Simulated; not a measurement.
**MoW under changes of volume**

One of the cells (15.831 Å³/atom); the others are scaled copies at fixed shape and fractional positions:

```
CELL_PARAMETERS angstrom
1.57928 -2.23430 0.00000
1.57928 2.23430 0.00000
0.00000 0.00000 4.48659
ATOMIC_POSITIONS crystal
W 0.50000 0.50000 0.50000
Mo 0.00000 0.00000 0.00000
```

The cell comes from a database or a generator and needn't be the stable form of this composition.

```yaml
Program: an electronic-structure code
Functional: PBEsol
Potentials_or_basis: built-in PAW
Cutoff: "420 eV (not typed: the program's choice for these potentials)"
k_mesh: 10 × 10 × 6
Occupations: fermi-dirac, width 0.05 eV
Spin: no spin polarisation
```

```tsv
volume (Å³/atom)	energy over the lowest point (meV/atom)	pressure (GPa)
14.881	26.69	13.8
15.198	6.59	6.6
15.515	0.00	0.2
15.831	5.62	-5.7
16.148	22.22	-10.9
16.465	48.67	-15.7
16.781	?	?
```

Task: What does the run at 16.781 Å³/atom give?

Result: Energy over the lowest point 83.97 meV/atom; pressure -19.9 GPa.

Worked out: A Birch-Murnaghan fit of order 3 (a polynomial in V^(-2/3)) to the other rows has its minimum at 15.52 Å³/atom with B0 = V·E''(V) = 301 GPa and B' = 4.2 at fixed shape and positions, which overstates the stiffness. It gives 83.91 meV/atom at 16.781 Å³/atom, against the run's 83.97, and -dE/dV = -20.0 GPa, against -19.9.

Energies are extrapolated to zero smearing.

Caveats: the PAW data sets come from PBE, with cores solved anew for the run's functional, which leaves a small shift of forces and pressure.

Timing: 7 timed runs behind this (PBEsol single point; inputs of 2 atoms) took 2.6 to 4.9 s of wall time each (median 3.1 s), on one thread of Intel Xeon at 2.3 GHz. Launch command: `dft run input.yaml --threads 1 --pin off --max-ram 3584MiB --backend cpu --events-out ev --progress --plain --runs-dir out`. The hosts were shared, so the times are rough. The program was a development build.
